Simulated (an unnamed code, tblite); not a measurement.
## A script for TeI (GFN1-xTB)

These are simulated results from tblite 0.8.0, not measurements. The cell began as a database structure and was relaxed with r2SCAN+rVV10 in plane waves (unnamed code). All runs are without spin polarisation.

The symmetry is C2/m (No. 12, monoclinic); a = 15.600 Å, b = 4.203 Å, c = 12.129 Å, β = 128.9° in the conventional setting, 38.70 Å³ an atom. Te is surrounded by 2 Te at 2.93 Å and 2 I at 3.12 Å; Te is surrounded by 1 I at 2.78 Å and 2 Te at 2.93 Å; I is surrounded by 2 Te at 3.12 Å; I is surrounded by 1 Te at 2.78 Å.

tblite solves periodic systems at the zone centre alone, so the script builds a cluster of 1×2×1 conventional cells (32 atoms), which folds in a coarse mesh of k points.

Input script:

```python
import json
from ase import Atoms
from ase.build import make_supercell
from ase.units import Bohr, GPa, Hartree
from tblite.interface import Calculator

atoms = Atoms(['Te', 'Te', 'Te', 'Te', 'I', 'I', 'I', 'I'],
              cell=[[4.20341756, 0.00206704, 0.00080943], [2.09693914, 7.80050095, 0.0874751], [2.0984447, 0.08305975, 9.44407807]],
              scaled_positions=[[0.302083708, 0.579097876, 0.816685447], [0.918669889, 0.319007621, 0.843504773], [0.081330111, 0.680992379, 0.156495227], [0.697916292, 0.420902124, 0.183314553], [0.343227172, 0.125826043, 0.1876657], [0.895118451, 0.769561685, 0.44028314], [0.104881549, 0.230438315, 0.55971686], [0.656772828, 0.874173957, 0.8123343]],
              pbc=True)
cluster = make_supercell(atoms, [[-1, 2, 0], [-2, 0, 0], [0, -1, 1]])
calc = Calculator('GFN1-xTB', cluster.numbers, cluster.positions / Bohr, lattice=cluster.cell[:] / Bohr, periodic=cluster.pbc)
calc.set('temperature', 0.02 / Hartree)
calc.set('max-iter', 150)
res = calc.singlepoint()
levels = res.get('orbital-energies') * Hartree
nv = round(res.get('orbital-occupations').sum() / 2)
cells = len(cluster) // len(atoms)
out = {'energy_per_cell': res.get('energy') * Hartree / cells, 'homo': levels[nv - 1], 'lumo': levels[nv],
       'stress': (-res.get('virial') * Hartree / cluster.get_volume() / GPa).tolist(), 'charges': res.get('charges')[:len(atoms)].tolist(), 'electrons': 2 * nv / cells}
json.dump(out, open('results.json', 'w'))
for key, value in out.items():
    print(key, value)
```

Command: `python run.py`.

The log:

```
------------------------------------------------------------
  cycle        total energy    energy error   density error
------------------------------------------------------------
      1     -123.8878068986  -1.2368724E+02   2.9562288E-01
      2     -121.9177826278   1.9700243E+00   4.3358096E-01
      3     -124.6727124529  -2.7549298E+00   1.3354885E-01
      4     -124.8002526508  -1.2754020E-01   5.9539572E-02
      5     -124.8360152974  -3.5762647E-02   1.6691287E-02
      6     -124.8377653678  -1.7500704E-03   6.6270690E-03
      7     -124.8380516853  -2.8631758E-04   4.6416943E-03
      8     -124.8383152658  -2.6358042E-04   1.0862718E-03
      9     -124.8383239600  -8.6941945E-06   6.5258771E-04
     10     -124.8383292218  -5.2618114E-06   3.6985510E-05
     11     -124.8383292312  -9.4139807E-09   2.1074837E-05
     12     -124.8383292361  -4.8999311E-09   2.4293666E-06
------------------------------------------------------------

energy_per_cell -849.2559918700028
homo -9.707514938010814
lumo -7.849500858337643
stress [[-4.000221118655079, 0.002658950152993272, 0.0019091009819951234], [0.0026589501529932415, -6.957663712557961, -0.7583688013287206], [0.001909100981995117, -0.7583688013287206, -5.132633742474798]]
charges [0.04935695775717763, 0.08514579149374696, 0.08515877950595949, 0.04935696356483105, -0.07339293150627857, -0.06111120129759435, -0.06111370592330212, -0.07340173488090374]
electrons 52.0
```

The cycle table is in hartree for the whole cluster, and the lines after it are in eV (the energy for one cell). The printed stress is in GPa and positive in compression, and the pressure is its mean diagonal.

GFN1-xTB gives a gap of 1.86 eV. On the same cell, plane-wave PBE (unnamed code, 6×6×6 k points and the special points) gives a gap of 0.68 eV and r2SCAN a gap of 0.92 eV; on shared hosts these took about 180 and 340 core-seconds on the 8-atom cell. Spin-orbit coupling, left out in all these runs, can cut or reorder the gap by tenths of an eV, up to about 1 eV with Pb or Bi. xTB was fitted to molecules, so gaps, charges and pressures of solids can be far off, and the gap also depends on the size of the cluster.

The same script was run on cells scaled at fixed shape and fractional coordinates:

| volume (Å³/atom) | energy (meV/atom) | pressure (GPa, positive in compression) | gap (eV) |
| --- | --- | --- | --- |
| 34.05 | -62.2 | 2.00 | 1.94 |
| 36.38 | -57.5 | -2.38 | 1.92 |
| 38.70 | 0.0 | -5.36 | 1.86 |
| 41.02 | 93.2 | -7.37 | 1.76 |
| 43.34 | 210.2 | -8.67 | 1.63 |

A Birch-Murnaghan fit puts the minimum at 35.01 Å³/atom, 9.5 % below the given cell, with a bulk modulus of 68.2 GPa at fixed shape.

xTB was fitted mostly to molecules, and a small cluster samples few k points, so gaps, pressures and kinks along a curve can be far from a solid's.

No spin-orbit coupling is included; it can move band edges with weight on the heavy atoms by tenths of an eV.
